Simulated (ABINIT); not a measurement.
Crystal: CaF2.

```
Ca F
1.0
     3.74957    0.00000    0.00000
     0.00000    3.74957    0.00000
     0.00000    0.00000    3.02289
Ca F
1 2
Direct
  0.00000 0.00000 0.50000
  0.50000 0.00000 0.00000
  0.00000 0.50000 0.00000
```

The cell comes from a database or a generator and needn't be the stable form of this composition.

Base run:

- Program: ABINIT 10.8.3 (patched build)
- Functional: PBE
- Potentials or basis: JTH PAW PBE v2.0
- Cutoff: 626 eV
- k mesh: 7 × 7 × 9
- Occupations: fermi-dirac, width 0.05 eV
- Spin: no spin polarisation

Its results: band gap on the k mesh 5.21 eV, indirect (least direct gap 5.75 eV); pressure -0.4 GPa.

**Question.** The run is repeated on the same cell with these changes: functional from PBE to PBEsol. What comes out?

**Answer.** Band gap on the k mesh 5.10 eV, indirect (least direct gap 5.64 eV); pressure -4.0 GPa.

PBEsol binds more tightly than PBE, so the same cell stands under less pressure.

Caveats: an odd mesh through Γ misses points on the zone boundary, where band edges often lie (some runs); the PAW data sets were made with another functional, which shifts forces and pressure a little (some runs).

Wall-clock times with 3 atoms in the input: PBE single point, 40 s; PBEsol band structure, 50 s. They ran on one thread of Intel Xeon Platinum 8488C (Sapphire Rapids). Launch command: `abinit run.abi > log 2>&1`. The times give a sense of scale, and aren't a controlled comparison. The hosts were shared with other jobs, which can slow a run.
